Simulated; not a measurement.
# PbSe (Pm-3m): further runs

Aim: see how the results for PbSe move with the level of theory and the settings. Levels: PBEsol+D3(BJ), PBEsol+D4, RPBE+D3(BJ), RPBE+D4, revPBE+D3(BJ). Tasks: relaxation of cell and atoms.

All numbers are computed with an electronic-structure code; they aren't measurements. Logs are shortened: lines on timing, memory, paths and dates and some standing lists are left out, and cuts for length are marked.

## 1. The crystal as given

The structure is cubic, space group Pm-3m (No. 221). Conventional cell: a = 3.784 Å, b = 3.784 Å, c = 3.784 Å, α = 90.00°, β = 90.00°, γ = 90.00°. Pb (site symmetry m-3m) has 8 Se at 3.28 Å as nearest neighbours. Around Se (site symmetry m-3m) lie 8 Pb at 3.28 Å.

Measurements of this composition are mostly on another form, of space group No. 225.

## 2. Relaxation of cell and atoms, PBEsol+D3(BJ)

Input file input.yaml:

```yaml
crystal:
  lattice:
    - [3.784322, 0.0, 0.0]
    - [0.0, 3.784322, 0.0]
    - [0.0, 0.0, 3.784322]
  atoms:
    - { symbol: Pb, position: [0.0, 0.0, 0.0] }
    - { symbol: Se, position: [0.5, 0.5, 0.5] }
hamiltonian:
  xc: pbesol
  pseudopotentials: { kind: paw }
  dispersion: d3bj
kpoints:
  mp_grid: { grid: [7, 7, 7] }
scf:
  occupations: { method: fermi_dirac, width: 0.05 }
output:
  forces: true
  stress: true
  eigenvalues: true
  write_density: true
  write_potential: true
  elf: true
  volumetric_format: npy
relax:
  f_tol: 0.01
  max_steps: 40
  cell: { stress_tol: 0.05 }
```

Potentials or basis: built-in PAW.

Run with:

```
dft run input.yaml --threads 2 --pin off --max-ram 5632MiB --backend cpu --events-out ev --progress --plain --runs-dir out
```

What it wrote:

```text
Warning: RAYON_NUM_THREADS=2 ignored (pool sized by the plan → 2); use --threads N
Engine: dft, aarch64-unknown-linux-gnu
Pseudopotentials: kind: paw
Pseudopotential: Pb, paw, valence charge 14, recommended cutoff 420 eV (normal), Pb.paw
Pseudopotential: Se, paw, valence charge 16, recommended cutoff 420 eV (normal), Se.paw
Functional definition: PBEsol
  exchange = pbesol_x
  correlation = pbesol_c
Crystal: 2 atoms, lattice volume = 54.196 Å³
Basis set: ecut = 420 eV, 1021 PW (Γ), exchange–correlation on 54×54×54 points (8 copies of the dense FFT grid, shifted against one another)
Bands: 19, of which v1, the nominal top of the filled ones, is band 15 counted from 1 (14 counted from 0)
Symmetry: 48 space group operations
Space group: Pm-3m (ITA 221), of the structure as read, at distance tolerance 3.8e-5 Å
k-points: 20 of 343
Non-local potential: Pb, projectors of the file, l = 0: 2, l = 1: 2, l = 2: 2, l = 3: 2
Non-local potential: Se, projectors of the file, l = 0: 2, l = 1: 2, l = 2: 3, l = 3: 1
PAW form: soft (Blöchl's): semilocal exchange-correlation on the pseudo side does not see the compensation charge
PAW frozen core: Pb, regenerated for the run's functional, and the local potential with it (the file was generated under x = pbe(κ = 0.804, μ = 0.2195149727645171), c = pbe(β = 0.06672455060314922))
PAW frozen core: Se, regenerated for the run's functional, and the local potential with it (the file was generated under x = pbe(κ = 0.804, μ = 0.2195149727645171), c = pbe(β = 0.06672455060314922))
PAW one-centre angular grid: Pb, 590 points (default); XC on 64 Gauss nodes
PAW one-centre angular grid: Se, 590 points (default); XC on 64 Gauss nodes
Initial density: superposition of atomic densities (neutral atoms: chi_scale 0, normalization atom), corrected by the library's trained network
Initial wavefunctions: pseudopotential atomic-orbital guess
Functional: x = pbesol(κ = 0.804, μ = 0.12345679012345678), c = pbesol(β = 0.046)
SCF iter   1: F=—  HF=-17180.535378 eV  |F-HF|=—  |Δ(HF+E_count)|=         —  Δρ=3.66e-3  dr2=1.51e-2  ethr=1.77e-3  ⟨swp⟩=6.2  Hψ=1788  notcnv=0
preconditioner: auto → Kerker (q_TF=auto, 2.472 Å⁻¹)  [metal: Δε(μ)=0.103 eV  Ē_g=15.261 eV  σ=0.050 eV  W_gap=0.40  n_scr=18 (ndim 8)  ℏωp=22.6 eV  f_vac=0.000  D(μ)=1.18/eV (n_scr^D=6)]
SCF iter   2: F=—  HF=-17180.531174 eV  |F-HF|=—  |Δ(HF+E_count)|=   4.20e-3  Δρ=1.91e-3  dr2=3.99e-3  ethr=5.05e-5  ⟨swp⟩=1.5  Hψ=550  notcnv=0
SCF iter   3: F=—  HF=-17180.530216 eV  |F-HF|=—  |Δ(HF+E_count)|=   9.58e-4  Δρ=5.53e-4  dr2=2.72e-4  ethr=1.33e-5  ⟨swp⟩=2.4  Hψ=587  notcnv=0
SCF iter   4: F=—  HF=-17180.530173 eV  |F-HF|=—  |Δ(HF+E_count)|=   4.28e-5  Δρ=2.56e-4  dr2=2.48e-5  ethr=9.05e-7  ⟨swp⟩=2.1  Hψ=636  notcnv=0
SCF iter   5: F=—  HF=-17180.530181 eV  |F-HF|=—  |Δ(HF+E_count)|=   7.72e-6  Δρ=5.02e-5  dr2=1.52e-6  ethr=8.28e-8  ⟨swp⟩=2.0  Hψ=682  notcnv=0
SCF iter   6: F=—  HF=-17180.530180 eV  |F-HF|=—  |Δ(HF+E_count)|=   3.81e-7  Δρ=2.17e-5  dr2=2.90e-7  ethr=5.08e-9  ⟨swp⟩=2.0  Hψ=682  notcnv=0
[... 46 lines left out ...]
SCF 5 converged in 6 iterations: F = -17180.639947 eV  dr2 = 1.25e-11
relax step   5: F+E_penalty+E_count = -17180.63994709 eV  Δ(F+E_penalty+E_count) = +5.953e-4 eV  max|allowed force component| = 1.841e-30 eV/Å  Δτ_max = 0.0000 Å  P = -0.026 GPa  Ω = 48.578 Å³  stress off target by 2.64e-2 GPa  SCF on the basis re-selected at this cell (its energy is not comparable with the rows above)  (6 SCF iters)
basis re-selected at this cell: Δ(F+E_penalty+E_count) = +5.953e-4 eV, ΔP = -0.008 GPa vs the last step (what re-selecting the basis moved, of the pressure what is left beyond the Pulay correction that the steps carried, after the strain that the cell walked since its last selection, with what the two solves' SCF thresholds leave and, on support functions, any second-order correction that the steps lacked; it is no measure of the basis error at this ecutwfc). The dense FFT grid was sized anew with the basis: this SCF ran on 25×25×25 points, the steps before it on 27×27×27, so part of this shift can come from that change (see relax.cell in the input reference). This SCF's stress stands 2.64e-2 GPa from its target on what of the cell is left free (relax.cell.stress_tol is 5.00e-2 GPa) and its largest allowed force component is 1.84e-30 eV/Å (relax.f_tol is 1.00e-2 eV/Å): within both
SCF converged after 6 iterations
Free energy (F): -17180.639947 eV
Harris-Foulkes:  -17180.639947 eV  (|F-HF|=3.64e-12)
Internal energy: -17180.631825 eV  (E = F + TS)
E sigma→0 (E₀):  -17180.635886 eV
Entropy (-TS):   -0.008122 eV (-4.061 meV/atom)
Fermi energy:    11.133336 eV
--- Per-component energies (eV) ---
  E_band       = -359.379684
  E_kinetic    = 407.856545
  E_local      = -3146.599026  (includes V_loc(G=0)·N_el)
  E_nonlocal   = -240.688239
  E_hartree    = 1483.476418
  E_xc         = -323.811665
  E_vxc        = -232.608062  (∫ρ·V_xc dr)
  E_paw        = -12121.602001  (= ΣΔE_a)
  E_vpaw       = -114.293135  (= ΣTr[D̂ρ^β])
  E_aug_tail   = -0.000432  (compensation charges beyond the density's cutoff)
  E_ewald      = -3239.486525
  E_disp       = -0.847468  (pairwise vdW)
  E_core_change = 1.070567  (= ΣΔE_core)
  E_smearing   = -0.008122  (= −TS)
  E_closure    = 0.000000  (closes the sum)
  Σ components = -17180.639947   (vs F -17180.639947, Δ=0.00e0)
--- Forces (eV/Å), atoms counted from 1 ---
  atom   1  Pb     0.00000000    -0.00000000     0.00000000
  atom   2  Se     0.00000000     0.00000000    -0.00000000
  max |Σ_I F_I| component: 4.21e-30 eV/Å
--- Stress (GPa, compression-positive) ---
       -0.026350       0.000000       0.000000
        0.000000      -0.026350      -0.000000
        0.000000      -0.000000      -0.026350
  P = ⅓ Tr σ = -0.0264 GPa (-0.264 kbar)
--- Band table (eV; the first three rows and the last of 20) ---
  k-point 0: bands = ["-35.9277", "-35.9277", "-35.9277", "-35.9272", "-35.9272", "-5.8065", "-5.8065", "-5.5959", "-5.5959", "-5.5959", "-2.8946", "4.2857", "9.3048", "9.3048", "9.3048", "16.0121", "16.0121", "17.9273", "17.9273"]
  k-point 1: bands = ["-35.9277", "-35.9277", "-35.9276", "-35.9272", "-35.9270", "-5.8044", "-5.7754", "-5.6084", "-5.6084", "-5.5948", "-2.7158", "3.8440", "9.2733", "9.5075", "9.5075", "15.9072", "16.1652", "17.3100", "17.3100"]
  k-point 2: bands = ["-35.9278", "-35.9278", "-35.9276", "-35.9271", "-35.9265", "-5.7996", "-5.7062", "-5.6362", "-5.6362", "-5.5924", "-2.2249", "2.7795", "9.5758", "10.0514", "10.0514", "13.9334", "15.9574", "15.9574", "16.6020"]
  k-point 19: bands = ["-35.9281", "-35.9281", "-35.9281", "-35.9256", "-35.9256", "-5.7402", "-5.7312", "-5.7312", "-5.5402", "-5.5402", "-0.4364", "4.5616", "7.8841", "8.1615", "8.1615", "10.6214", "10.6214", "11.5896", "24.4709"]
--- Relaxed structure (4 steps of the walk, 4 accepted, 1 SCFs on fresh bases) ---
  F+E_penalty+E_count = -17180.63994709 eV   max|allowed force component| = 1.841e-30 eV/Å   (the final SCF, on the basis selected at the relaxed cell)
  cell:  # Å, volume = 48.5779 Å³
    - [3.6487679379601845, 6.419766481290785e-35, 5.135813185032629e-34]
    - [7.061743129419865e-34, 3.6487679379601845, -2.5679065925163143e-34]
    - [5.135813185032629e-34, -2.5679065925163143e-34, 3.6487679379601845]
  atoms:
    - { symbol: Pb, position: [2.7990785916552996e-34, -1.696411267671025e-35, -1.6964112676698675e-35] }
    - { symbol: Se, position: [0.5, 0.5, 0.5] }
```

v_z.tsv:

```text
# z_ang	v_es[eV]	v_tot[eV]
# format = dft-planar-average/11
# xc	pbesol
# density_cutoff_ev	1680
# datasets	Pb=:simpson_from_first_knot:soft:shift=-1150160	Se=:simpson_from_first_knot:soft:shift=-935943
# lattice	3.648767938	0.000000000	0.000000000
# lattice	0.000000000	3.648767938	-0.000000000
# lattice	0.000000000	-0.000000000	3.648767938
# sites	2
# site	82	0.000000000	-0.000000000	-0.000000000
# site	34	1.824383969	1.824383969	1.824383969
0.000000	2.492987e0	-9.214911e0
0.145951	2.610982e0	-8.990258e0
0.291901	3.014445e0	-8.343046e0
0.437852	3.836504e0	-7.194166e0
0.583803	5.166353e0	-5.494311e0
0.729754	6.906529e0	-3.433531e0
[... 17 lines left out ...]
3.356867	3.014445e0	-8.343046e0
3.502817	2.610982e0	-8.990258e0
```

Wall time 7.6 s (2 threads of Arm Neoverse N1, shared host); peak memory 0.33 GiB.

What came out:

```yaml
Free_energy: -17180.6399 eV
Relaxed_volume: 24.29 Å³/atom
Relaxed_cell: a = 3.649 Å, b = 3.649 Å, c = 3.649 Å, α = 90.00°, β = 90.00°, γ = 90.00°
Space_group_after_relaxing_to_0.05_Å: Pm-3m (No. 221)
Energy_gained_by_relaxing: 54.9 meV/atom
Ionic_steps: 5
Pressure_after_relaxing: 0.0 GPa
Band_gap_on_the_k_mesh: none (metal or under the smearing width)
```

Step by step:
```
step  energy change (eV)  largest force (eV/Å)  volume (Å³)
   1              0.0000                0.0000        54.20
   2             -0.1042                0.0000        47.38
   3             -0.1100                0.0000        48.85
   4             -0.1104                0.0000        48.58
   5             -0.1098                0.0000        48.58
```

Final structure:
```
Pb Se
1.0
     3.64877    0.00000    0.00000
     0.00000    3.64877    0.00000
     0.00000    0.00000    3.64877
Pb Se
1 1
Direct
  0.00000 0.00000 0.00000
  0.50000 0.50000 0.50000
```

Caveat: the plane-wave basis is chosen anew once the cell has moved, so the energies of steps on either side of that aren't comparable; pairwise dispersion overbinds metals, which lowers pressure and volume; the PAW data sets come from PBE, with cores solved anew for the run's functional, which leaves a small shift of forces and pressure.

## 3. Relaxation of cell and atoms, PBEsol+D4

input.yaml, as its differences from that of step 2:

```diff
@@ -11,3 +11,3 @@
   pseudopotentials: { kind: paw }
-  dispersion: d3bj
+  dispersion: d4
 kpoints:
@@ -20,6 +20,2 @@
   eigenvalues: true
-  write_density: true
-  write_potential: true
-  elf: true
-  volumetric_format: npy
 relax:
```

Potentials or basis: built-in PAW.

Run with:

```
dft run input.yaml --threads 2 --pin off --max-ram 5632MiB --backend cpu --events-out ev --progress --plain --runs-dir out
```

Wall time 7.4 s (2 threads of Arm Neoverse N1, shared host); peak memory 0.33 GiB.

Results (log left out):

```
Free energy                            : -17180.3355 eV
Relaxed volume                         : 24.74 Å³/atom
Relaxed cell                           : a = 3.671 Å, b = 3.671 Å, c = 3.671 Å, α = 90.00°, β = 90.00°, γ = 90.00°
Space group after relaxing (to 0.05 Å) : Pm-3m (No. 221)
Energy gained by relaxing              : 37.5 meV/atom
Ionic steps                            : 5
Pressure after relaxing                : 0.0 GPa
Band gap on the k mesh                 : none (metal or under the smearing width)
```

Step by step:
| step | energy change (eV) | largest force (eV/Å) | volume (Å³) |
| --- | --- | --- | --- |
| 1 | 0.0000 | 0.0000 | 54.20 |
| 2 | -0.0717 | 0.0000 | 48.51 |
| 3 | -0.0753 | 0.0000 | 49.66 |
| 4 | -0.0754 | 0.0000 | 49.48 |
| 5 | -0.0749 | 0.0000 | 49.48 |

Final structure:
```cif
data_structure
_symmetry_space_group_name_H-M 'P 1'
_symmetry_Int_Tables_number 1
_cell_length_a 3.6711
_cell_length_b 3.6711
_cell_length_c 3.6711
_cell_angle_alpha 90.000
_cell_angle_beta 90.000
_cell_angle_gamma 90.000
_cell_volume 49.48
loop_
_atom_site_label
_atom_site_type_symbol
_atom_site_fract_x
_atom_site_fract_y
_atom_site_fract_z
_atom_site_occupancy
Pb1 Pb 0.00000 0.00000 0.00000 1
Se1 Se 0.50000 0.50000 0.50000 1
```

Levels at points of the mesh, in eV from the Fermi level:
```
           k point  band 13  band 14  band 15  band 16  band 17  band 18
(0.00, 0.00, 0.00)    -1.76    -1.76    -1.76     4.92     4.92     6.68
```

Caveat: the plane-wave basis is chosen anew once the cell has moved, so the energies of steps on either side of that aren't comparable; pairwise dispersion overbinds metals, which lowers pressure and volume; the PAW data sets come from PBE, with cores solved anew for the run's functional, which leaves a small shift of forces and pressure. The run has no spin-orbit coupling, so splittings on Pb are missing.

## 4. Relaxation of cell and atoms, RPBE+D3(BJ)

input.yaml, as its differences from that of step 3:

```diff
@@ -9,5 +9,5 @@
 hamiltonian:
-  xc: pbesol
+  xc: rpbe
   pseudopotentials: { kind: paw }
-  dispersion: d4
+  dispersion: d3bj
 kpoints:
```

Run with:

```
dft run input.yaml --threads 2 --pin off --max-ram 5632MiB --backend cpu --events-out ev --progress --plain --runs-dir out
```

Run time: 8 s. Hardware: 2 threads of Arm Neoverse N1, shared host; peak memory 0.33 GiB.

It converged, with:

```
Free energy                            : -17402.1250 eV
Relaxed volume                         : 20.00 Å³/atom
Relaxed cell                           : a = 3.420 Å, b = 3.420 Å, c = 3.420 Å, α = 90.00°, β = 90.00°, γ = 90.00°
Space group after relaxing (to 0.05 Å) : Pm-3m (No. 221)
Energy gained by relaxing              : 490.2 meV/atom
Ionic steps                            : 6
Pressure after relaxing                : 0.0 GPa
Band gap on the k mesh                 : none (metal or under the smearing width)
```

The path:
```tsv
step	energy change (eV)	largest force (eV/Å)	volume (Å³)
1	0.0000	0.0000	54.20
2	-0.7044	0.0000	46.65
3	-0.9812	0.0000	39.84
4	-0.9814	0.0000	40.05
5	-0.9814	0.0000	40.01
6	-0.9805	0.0000	40.01
```

Final structure:
```xyz
2
Lattice="3.4201 0.0000 0.0000 0.0000 3.4201 0.0000 0.0000 0.0000 3.4201" Properties=species:S:1:pos:R:3 pbc="T T T"
Pb    0.0000    0.0000    0.0000
Se    1.7101    1.7101    1.7101
```

Levels at points of the mesh, in eV from the Fermi level:
| k point | band 13 | band 14 | band 15 | band 16 | band 17 | band 18 |
| --- | --- | --- | --- | --- | --- | --- |
| (0.00, 0.00, 0.00) | -2.64 | -2.64 | -2.64 | 4.47 | 4.47 | 8.34 |

Caveat: the volume moved by over 15 %; the plane-wave basis is chosen anew once the cell has moved, so the energies of steps on either side of that aren't comparable; pairwise dispersion overbinds metals, which lowers pressure and volume; the PAW data sets come from PBE, with cores solved anew for the run's functional, which leaves a small shift of forces and pressure. The run has no spin-orbit coupling, so splittings on Pb are missing.

## 5. Relaxation of cell and atoms, RPBE+D4

input.yaml, as its differences from that of step 4:

```diff
@@ -11,3 +11,3 @@
   pseudopotentials: { kind: paw }
-  dispersion: d3bj
+  dispersion: d4
 kpoints:
@@ -20,2 +20,6 @@
   eigenvalues: true
+  write_density: true
+  write_potential: true
+  elf: true
+  volumetric_format: npy
 relax:
```

Run with:

```
dft run input.yaml --threads 2 --pin off --max-ram 5632MiB --backend cpu --events-out ev --progress --plain --runs-dir out
```

Wall time 6.3 s (2 threads of Arm Neoverse N1, shared host); peak memory 0.33 GiB.

Results (log left out):

- Free energy: -17399.0140 eV
- Relaxed volume: 25.75 Å³/atom
- Relaxed cell: a = 3.720 Å, b = 3.720 Å, c = 3.720 Å, α = 90.00°, β = 90.00°, γ = 90.00°
- Space group after relaxing (to 0.05 Å): Pm-3m (No. 221)
- Energy gained by relaxing: 11.1 meV/atom
- Ionic steps: 4
- Pressure after relaxing: 0.0 GPa
- Band gap on the k mesh: none (metal or under the smearing width)

Step by step:
```tsv
step	energy change (eV)	largest force (eV/Å)	volume (Å³)
1	0.0000	0.0000	54.20
2	-0.0221	0.0000	51.16
3	-0.0224	0.0000	51.50
4	-0.0221	0.0000	51.50
```

Final structure:
```cif
data_structure
_symmetry_space_group_name_H-M 'P 1'
_symmetry_Int_Tables_number 1
_cell_length_a 3.7205
_cell_length_b 3.7205
_cell_length_c 3.7205
_cell_angle_alpha 90.000
_cell_angle_beta 90.000
_cell_angle_gamma 90.000
_cell_volume 51.50
loop_
_atom_site_label
_atom_site_type_symbol
_atom_site_fract_x
_atom_site_fract_y
_atom_site_fract_z
_atom_site_occupancy
Pb1 Pb 0.00000 0.00000 0.00000 1
Se1 Se 0.50000 0.50000 0.50000 1
```

Levels at points of the mesh, in eV from the Fermi level:
| k point | band 11 | band 12 | band 13 | band 14 | band 15 | band 16 | band 17 | band 18 | band 19 |
| --- | --- | --- | --- | --- | --- | --- | --- | --- | --- |
| (0.00, 0.00, 0.00) | -13.50 | -6.86 | -1.60 | -1.60 | -1.60 | 5.12 | 5.12 | 6.50 | 6.50 |

Caveat: the plane-wave basis is chosen anew once the cell has moved, so the energies of steps on either side of that aren't comparable; pairwise dispersion overbinds metals, which lowers pressure and volume; the PAW data sets come from PBE, with cores solved anew for the run's functional, which leaves a small shift of forces and pressure.

## 6. Relaxation of cell and atoms, revPBE+D3(BJ)

input.yaml, as its differences from that of step 5:

```diff
@@ -9,5 +9,5 @@
 hamiltonian:
-  xc: rpbe
+  xc: revpbe
   pseudopotentials: { kind: paw }
-  dispersion: d4
+  dispersion: d3bj
 kpoints:
@@ -20,6 +20,2 @@
   eigenvalues: true
-  write_density: true
-  write_potential: true
-  elf: true
-  volumetric_format: npy
 relax:
```

Potentials or basis: built-in PAW.

Run with:

```
dft run input.yaml --threads 2 --pin off --max-ram 5632MiB --backend cpu --events-out ev --progress --plain --runs-dir out
```

Wall time 6.9 s (2 threads of Arm Neoverse N1, shared host); peak memory 0.33 GiB.

Results (log left out):

| Quantity | Value |
| --- | --- |
| Free energy | -17392.7786 eV |
| Relaxed volume | 25.43 Å³/atom |
| Relaxed cell | a = 3.705 Å, b = 3.705 Å, c = 3.705 Å, α = 90.00°, β = 90.00°, γ = 90.00° |
| Space group after relaxing (to 0.05 Å) | Pm-3m (No. 221) |
| Energy gained by relaxing | 16.6 meV/atom |
| Ionic steps | 5 |
| Pressure after relaxing | 0.0 GPa |
| Band gap on the k mesh | none (metal or under the smearing width) |

The path:
```tsv
step	energy change (eV)	largest force (eV/Å)	volume (Å³)
1	0.0000	0.0000	54.20
2	-0.0331	0.0000	50.50
3	-0.0335	0.0000	50.92
4	-0.0335	0.0000	50.86
5	-0.0332	0.0000	50.86
```

Final structure:
```
Pb Se
1.0
     3.70507    0.00000    0.00000
     0.00000    3.70507    0.00000
     0.00000    0.00000    3.70507
Pb Se
1 1
Direct
  0.00000 0.00000 0.00000
  0.50000 0.50000 0.50000
```

Levels at points of the mesh, in eV from the Fermi level:
```tsv
k point	band 13	band 14	band 15	band 16	band 17	band 18
(0.00, 0.00, 0.00)	-1.64	-1.64	-1.64	5.09	5.09	6.57
```

Caveat: the plane-wave basis is chosen anew once the cell has moved, so the energies of steps on either side of that aren't comparable; pairwise dispersion overbinds metals, which lowers pressure and volume; the PAW data sets come from PBE, with cores solved anew for the run's functional, which leaves a small shift of forces and pressure. The run has no spin-orbit coupling, so splittings on Pb are missing.

## 7. Summary

```csv
level,gap on the mesh (eV),pressure (GPa),relaxed volume (Å³/atom)
PBEsol+D3(BJ),none,0.0,24.29
PBEsol+D4,none,0.0,24.74
RPBE+D3(BJ),none,0.0,20.00
RPBE+D4,none,0.0,25.75
revPBE+D3(BJ),none,0.0,25.43
```

Alike in all rows: task relaxation of cell and atoms; potentials or basis built-in PAW; no spin polarisation; cell relaxed; k mesh 7 × 7 × 7; cutoff (eV) 420; smearing fermi-dirac 0.05 eV.

Caveats: the plane-wave basis is chosen anew once the cell has moved, so the energies of steps on either side of that aren't comparable; pairwise dispersion overbinds metals, which lowers pressure and volume; the PAW data sets come from PBE, with cores solved anew for the run's functional, which leaves a small shift of forces and pressure; the volume moved by over 15 % (some runs).

Total energies depend on the potentials used, so only differences within one code and one set of settings carry meaning.
